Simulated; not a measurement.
Crystal: YSi.

```xyz
4
Lattice="2.1433 -5.2838 0.0000 2.1433 5.2838 0.0000 0.0000 0.0000 3.8337" Properties=species:S:1:pos:R:3 pbc="T T T"
Y     2.1433   -3.7977    0.9584
Y     2.1433    3.7977    2.8752
Si    2.1433   -0.7981    0.9584
Si    2.1433    0.7981    2.8752
```

The cell is a database's computed one.

Base run:

```yaml
Program: an electronic-structure code
Functional: PBEsol
Potentials_or_basis: built-in PAW
Cutoff: "420 eV (not typed: the program's choice for these potentials)"
k_mesh: 7 × 7 × 7
Occupations: fermi-dirac, width 0.05 eV
Spin: no spin polarisation
```

Its results: band gap on the k mesh none (metal or under the smearing width); pressure -2.7 GPa; largest force 0.069 eV/Å.

The run is repeated on the same cell with these changes: functional from PBEsol to LDA. What comes out?

Band gap on the k mesh none (metal or under the smearing width); pressure -4.8 GPa; largest force 0.098 eV/Å.

LDA binds more tightly than PBEsol, so the same cell stands under less pressure.

Caveats: the PAW data sets come from PBE, with cores solved anew for the run's functional, which leaves a small shift of forces and pressure.

Run times: of two timed runs behind this (inputs of 4 atoms), the shorter needed 18 s of wall time and the longer 23 s, on 2 threads of AMD EPYC (Zen 3) or Intel Xeon at 2.5 GHz (Skylake/Cascade Lake). The hosts were shared with other jobs. The program was a development build.
